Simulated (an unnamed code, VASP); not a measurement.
# TiB in VASP and in the unnamed code

INCAR

```
SYSTEM = TiB
ALGO = Fast
EDIFF = 1E-7
ENCUT = 520
GGA = PE
ISIF = 2
ISMEAR = 0
LASPH = .TRUE.
LCHARG = .FALSE.
LREAL = .FALSE.
LWAVE = .FALSE.
NBANDS = 14
NELM = 100
PREC = Accurate
SIGMA = 0.15
```

File KPOINTS:

```
k-points
0
G
  20 20 20
  0 0 0
```

POSCAR

```
TiB
1.0
    0.0000000000      2.1010000000      2.1010000000
    2.1010000000      0.0000000000      2.1010000000
    2.1010000000      2.1010000000      0.0000000000
Ti B
1 1
Direct
    0.8118295148      0.7293901617      0.7293901617
    0.0000000000      0.0000000000      0.0000000000
```

Input for the unnamed code:

```yaml
crystal:
  lattice:
    - [0.0, 2.101, 2.101]
    - [2.101, 0.0, 2.101]
    - [2.101, 2.101, 0.0]
  atoms:
    - { symbol: Ti, position: [0.8118295148, 0.7293901617, 0.7293901617] }
    - { symbol: B, position: [0.0, 0.0, 0.0] }
basis:
  ecutwfc: 420
kpoints:
  mp_grid: { grid: [20, 20, 20] }
hamiltonian:
  xc: pbe
scf:
  occupations: { method: gaussian, width: 0.15 }
output:
  forces: true
  stress: true
  eigenvalues: true
```

Change from the starting cell: all Ti atoms moved -0.150 Å, as atom 1 towards its neighbour atom 2 (B) at 1.820 Å.

Alike in both runs: task single point; functional PBE; k mesh 20 × 20 × 20; occupations gaussian, width 0.15 eV; no spin polarisation.

|  | VASP | unnamed code |
| --- | --- | --- |
| version | VASP 6.6.1 | unnamed code |
| potentials or method | VASP PAW PBE potentials, release 64 (Ti_sv, B) | scalar-relativistic, plane waves, PAW |
| plane-wave cutoff (eV) | 520 | 420 |
| valence electrons in the cell | 15 | 15 |

VASP gave:

| Item | Value |
| --- | --- |
| gap on the k mesh at the Fermi level (eV) | none |
| rms of the force components (eV/Å) | 1.233 |

Task: Which values does the unnamed code return?

Result: gap on the k mesh at the Fermi level (eV): none; rms of the force components (eV/Å): 1.222.

Atom by atom the forces differ by 0.011 eV/Å (rms over components). A gap of «none» marks a metal or a gap that the smearing closes.

Caveats: forces of over 1 eV/Å show positions far from the minimum, so gaps and moduli don't describe the material at rest.
